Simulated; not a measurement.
## Stress against strain in Hf

```
CELL_PARAMETERS angstrom
3.19670 0.00000 0.00000
-1.59835 2.76842 0.00000
0.00000 0.00000 5.05780
ATOMIC_POSITIONS crystal
Hf 0.33333 0.66667 0.25000
Hf 0.66667 0.33333 0.75000
```

Atom numbers follow the list: Hf1, Hf2.

The cell is COD entry 9008501, as deposited and not checked against the literature; nothing was relaxed.

Spin–orbit coupling is left out, though it moves levels of the heavy atoms by tenths of an eV or more.

The calculation used an electronic-structure code, DFT, PBE, all-electron LAPW, scalar-relativistic.

The runs use a Γ-centred 13×13×7 k mesh, Fermi–Dirac smearing of 0.05 eV, basis error target 0.5 meV/atom, no spin polarisation.

The strain is applied along the Cartesian axes of the cell as listed (the other components stay zero). Fractional coordinates are held (clamped ions).

σ is the change of stress from the unstrained cell, whose pressure is 0.80 GPa (positive in compression); in σ tension is positive, so slopes are stress–strain coefficients at that pressure. In a metal the k mesh adds noise.

Only quantities that a quadratic follows smoothly over the whole series are listed; rougher ones are left out.

```tsv
εzz	σzz (GPa)	σxx (GPa)
-0.0300	-6.76	-2.23
-0.0200	-4.40	-1.45
-0.0100	-2.12	-0.71
0.0000	0.00	0.00
0.0200	3.79	1.33
0.0300	5.52	1.95
```

**Question.** Fit the series and read off the stiffness at zero strain.

**Answer.** Least-squares fits y = p0 + p1 x + p2 x² to the rows give σzz (GPa): p1 = 205, p2 = -680; σxx (GPa): p1 = 69.6, p2 = -160. So C33 = 205 GPa and C13 = 70 GPa, for these axes.

**Question.** One run, at εzz = 0.0100, is withheld. Predict its row.

**Answer.** The fits give 1.97, 0.68; the run gave 1.96, 0.68.

Cost: 7 timed runs behind this (inputs of 2 atoms) took 20 to 58 s of wall time each (median 20 s), on one thread of Arm Neoverse V1 or Intel Xeon 6975P-C (Granite Rapids). Launch command: `dft run input.yaml --threads 1 --pin off --max-ram 3072MiB --backend cpu --events-out ev --progress --plain --runs-dir out`. The hosts were shared with other jobs. The program was a development build.
